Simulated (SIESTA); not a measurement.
Wanted: an ASE script for a SIESTA 5.4.2 run.

| Quantity | Value |
| --- | --- |
| Task | single point |
| Functional | PBE |
| Dispersion | D4 |
| Potentials or basis | PseudoDojo 0.4 standard (PBE files) |
| Basis | DZP (energy shift 0.003 Ry; two zetas on semicore shells; d shell added on Ba) |
| Grid cutoff | 800 Ry |
| Energy shift | 0.003 Ry |
| k mesh | 6 × 5 × 1 |
| Occupations | fermi-dirac, width 0.05 eV |
| Spin | no spin polarisation |
| dipole correction | yes |
| Dispersion by | outside library |

The system is BaMg, a slab with vacuum.

```xyz
6
Lattice="4.3943 0.0000 0.0000 0.0000 6.1997 0.0000 0.0000 0.0000 21.1964" Properties=species:S:1:pos:R:3 pbc="T T T"
Ba    0.0000    1.5152    7.5000
Mg    2.1972    4.5949    7.5000
Ba    0.0000    4.6846   10.5982
Mg    2.1972    1.6049   10.5982
Ba    0.0000    1.5152   13.6964
Mg    2.1972    4.5949   13.6964
```

These files were run (other wordings do the same):

run.py

```python
from ase import Atoms
from ase.calculators.siesta import Siesta
from ase.units import Ry, GPa
from ase.calculators.mixing import SumCalculator
from dftd4.ase import DFTD4

atoms = Atoms(
    ['Ba', 'Mg', 'Ba', 'Mg', 'Ba', 'Mg'],
    cell=[
        [4.39432506, 0.0, 0.0],
        [0.0, 6.19973171, 0.0],
        [0.0, 0.0, 21.19644807],
    ],
    scaled_positions=[
        [0.0, 0.24439165, 0.3538328674],
        [0.5, 0.74114183, 0.3538328674],
        [0.0, 0.75560835, 0.5],
        [0.5, 0.25885817, 0.5],
        [0.0, 0.24439165, 0.6461671326],
        [0.5, 0.74114183, 0.6461671326],
    ],
    pbc=True,
)

fdf = {
    'SCFMustConverge': False,
    'OccupationFunction': 'FD',
    'ElectronicTemperature': '0.05 eV',
    'Slab.DipoleCorrection': 'vacuum',
    'MaxSCFIterations': '120',
    'SCF.Mixer.Method': 'Pulay',
    'SCF.Mixer.Weight': '0.25',
    'SCF.Mixer.History': '8',
    'SCF.DM.Tolerance': '5.0e-05',
    'SCF.H.Tolerance': '1.0e-03 eV',
    'WriteForces': 'true',
    'Charge.Mulliken': 'end',
    'Charge.Hirshfeld': 'end',
    'Charge.Voronoi': 'end',
    'SaveRho': 'true',
    'SaveElectrostaticPotential': 'true',
    'PAO.Basis': ['Ba.1 5', 'n=5 0 2', '  4.395 0.000', 'n=6 0 2', '  9.500 0.000', 'n=5 1 2', '  5.243 0.000', 'n=6 1 1', '  9.500', 'n=5 2 1', '  7.000', 'Mg.2 4', 'n=2 0 2', '  2.604 0.000', 'n=3 0 2', '  8.245 0.000', 'n=2 1 2', '  2.943 0.000', 'n=3 1 1', '  8.245'],
}
calc = Siesta(
    label="BaMg",
    command="siesta < PREFIX.fdf > PREFIX.out",
    pseudo_path="pseudos",
    pseudo_qualifier="",
    xc=('GGA', 'PBE'),
    basis_set="DZP",
    mesh_cutoff=800 * Ry,
    energy_shift=0.003 * Ry,
    kpts=[6, 5, 1],
    spin="non-polarized",
    fdf_arguments=fdf,
)
disp = DFTD4(method="PBE")
atoms.calc = SumCalculator([calc, disp])

print(f"energy = {atoms.get_potential_energy():.6f} eV")
free = (calc.get_potential_energy(atoms, force_consistent=True) + disp.get_potential_energy(atoms))
print(f"free energy = {free:.6f} eV")
print("forces (eV/A):")
print(atoms.get_forces(apply_constraint=False).round(6))
print("stress (GPa, Voigt order, tension positive):", (atoms.get_stress() / GPa).round(4))
```

Potentials or basis: PseudoDojo 0.4 standard (PBE files), DZP (energy shift 0.003 Ry; two zetas on semicore shells; d shell added on Ba).

Command:

```bash
$ python run.py
```

It gave:

* Largest force: 0.190 eV/Å
* Band gap on the k mesh: none (metal or under the smearing width)
* Hirshfeld charges: Ba -0.02, -0.09; Mg +0.03, +0.06 e
* Voronoi charges: Ba +0.08, -0.02; Mg -0.05, -0.04 e
* Work function: 2.38 eV
* Dispersion energy per atom: -0.107 eV

Caveat: this set's barium file shifts pressures by up to 1 GPa against other sets; Mulliken charges of long-ranged orbitals can have an unphysical sign; the basis of atomic orbitals isn't converged, which shifts pressures, moduli and gaps.

It took 120 s on 1 thread of Arm Neoverse V2, with other jobs on the host, peak memory 0.86 GiB.
